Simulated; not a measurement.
A 5-atom cell of KMgH3 started from a crystallographic database with hydrogen sites as listed, relaxed with r2SCAN: 5 runs, each a calculation of independent-particle optics. Space group Pm-3m (No. 221), cubic; conventional cell a = 3.992 Å, 12.72 Å³ an atom. K is surrounded by 12 H at 2.82 Å; Mg is surrounded by 6 H at 2.00 Å; H is surrounded by 2 Mg at 2.00 Å and 4 K at 2.82 Å. (Simulation; spin polarisation is off.)

```
CELL_PARAMETERS angstrom
3.99199 0.00000 0.00000
0.00000 3.99199 0.00000
0.00000 0.00000 3.99199
ATOMIC_POSITIONS crystal
K 0.00000 0.00000 0.00000
Mg 0.50000 0.50000 0.50000
H 0.00000 0.50000 0.50000
H 0.50000 0.00000 0.50000
H 0.50000 0.50000 0.00000
```

On meshes this coarse, single peaks can be features of the mesh. No local fields, no excitons; the zone sum runs over the cells of the mesh, and ε∞ includes the bands left out of the spectrum. Up to four peaks are listed, those above 15 % of the tallest and inside the complete range; the four can differ from row to row. Rows marked drawn have settings drawn at random (some not listed).

```json
{"functional": "PBE", "k mesh": "6×6×6", "broadening (eV)": "0.1", "scissors (eV)": "0.00", "range (eV)": "0–15", "settings": "chosen", "direct gap on the mesh before scissors (eV)": "4.63", "ε∞ xx": "3.64", "ε∞ yy": "3.64", "ε∞ zz": "3.64", "complete up to (eV)": "15.0", "tallest peaks of mean ε₂ (eV)": "5.65 6.30 7.90"}
{"functional": "r2SCAN", "k mesh": "6×6×6", "broadening (eV)": "0.1", "scissors (eV)": "0.00", "range (eV)": "0–15", "settings": "chosen", "direct gap on the mesh before scissors (eV)": "5.30", "ε∞ xx": "3.28", "ε∞ yy": "3.28", "ε∞ zz": "3.28", "complete up to (eV)": "15.0", "tallest peaks of mean ε₂ (eV)": "6.25 6.95 8.50"}
{"functional": "PBE", "k mesh": "6×6×6", "broadening (eV)": "0.1", "scissors (eV)": "1.23 (to HSE06)", "range (eV)": "0–15", "settings": "chosen", "direct gap on the mesh before scissors (eV)": "4.63", "ε∞ xx": "3.26", "ε∞ yy": "3.26", "ε∞ zz": "3.26", "complete up to (eV)": "15.0", "tallest peaks of mean ε₂ (eV)": "6.85 7.55 9.15"}
{"functional": "PBEsol", "k mesh": "4×4×4", "broadening (eV)": "0.4", "scissors (eV)": "2.50", "range (eV)": "2–10", "settings": "drawn", "direct gap on the mesh before scissors (eV)": "4.49", "ε∞ xx": "3.09", "ε∞ yy": "3.09", "ε∞ zz": "3.09", "complete up to (eV)": "10.0", "tallest peaks of mean ε₂ (eV)": "8.00"}
{"functional": "PBEsol", "k mesh": "4×4×4", "broadening (eV)": "0.4", "scissors (eV)": "0.00", "range (eV)": "0–10", "settings": "drawn", "direct gap on the mesh before scissors (eV)": "4.49", "ε∞ xx": "3.86", "ε∞ yy": "3.86", "ε∞ zz": "3.86", "complete up to (eV)": "10.0", "tallest peaks of mean ε₂ (eV)": "5.75"}
```

The fundamental gap is indirect (2.54 eV with PBE on 6×6×6); the table holds the direct one.

Run times: 5 timed runs behind this (inputs of 5 atoms) took 4.8 to 12 s of wall time each (median 8.3 s), on 2 threads of AMD EPYC 7R13 (Zen 3). Launch command: `dft run input.yaml --threads 2 --pin off --max-ram 20275MiB --backend cpu --events-out ev --progress --plain --runs-dir out`. The hosts were shared with other jobs. The program was a development build.
